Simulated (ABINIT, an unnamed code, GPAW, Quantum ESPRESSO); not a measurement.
**Cu3Pt: 4 runs at one level of theory**

```xyz
4
Lattice="3.7100 0.0000 0.0000 0.0000 3.7100 0.0000 0.0000 0.0000 3.7100" Properties=species:S:1:pos:R:3 pbc="T T T"
Pt    0.0000    0.0000    0.0000
Cu    1.8550    1.8550    0.0000
Cu    1.8550    0.0000    1.8550
Cu    0.0000    1.8550    1.8550
```

Alike in all runs: task single point; functional PBEsol; k mesh 7 × 7 × 7; occupations fermi-dirac, width 0.05 eV; no spin polarisation; no spin-orbit coupling. Pressure is positive in compression and, in plane waves, holds the error of the finite cutoff.

```csv
program and potentials,plane-wave cutoff (eV),notes,pressure (GPa)
"unnamed code, all-electron LAPW, scalar-relativistic",-,-,-6.11
"Quantum ESPRESSO, GBRV 1.5 PBEsol",762,18.25 valence electrons an atom on average,-6.19
"GPAW, PAW data sets generated for this functional",600,12.25 valence electrons an atom on average; this data set often lies off other programs,-4.65
"ABINIT, PseudoDojo NC SR PBEsol v0.4.1 standard",1252,18.75 valence electrons an atom on average,?
```

Task: Estimate from the other rows what the run with ABINIT, PseudoDojo NC SR PBEsol v0.4.1 standard gave.

Result: Pressure -6.45 GPa. The other rows, which needn't bracket it: pressure -6.19 to -4.65.

The unnamed code was a development build. Quantum ESPRESSO was version 7.5.
